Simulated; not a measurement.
## TiRh: equation of state with HSE06

The system is TiRh.

```xyz
2
Lattice="3.1152 0.0000 0.0000 0.0000 3.1152 0.0000 0.0000 0.0000 3.1152" Properties=species:S:1:pos:R:3 pbc="T T T"
Rh    0.0000    0.0000    0.0000
Ti    1.5576    1.5576    1.5576
```

The cell comes from a database or a generator and needn't be the stable form of this composition.

```
Program             : unnamed code
Task                : equation of state
Functional          : HSE06
Potentials or basis : built-in PAW
Cutoff              : 420 eV
Density cutoff      : 1680 eV
k mesh              : 6 × 6 × 6
Occupations         : fermi-dirac, width 0.05 eV
Spin                : no spin polarisation
```

```json
{
 "Equilibrium volume": "14.67 Å³/atom",
 "Bulk modulus": "212 GPa",
 "Pressure derivative of the bulk modulus": "4.2"
}
```

Energy against volume, from the lowest point:
```tsv
volume (Å³/atom)	energy (meV/atom)
14.209	9.00
14.511	0.16
14.813	0.00
15.116	7.68
15.418	22.43
15.720	43.49
16.023	70.18
```

All runs of the series together: 3.1 min on 2 threads of AMD EPYC 7R13 Processor (Zen 3) (shared host).

Caveat: the PAW data sets were made with another functional, which shifts forces and pressure a little.
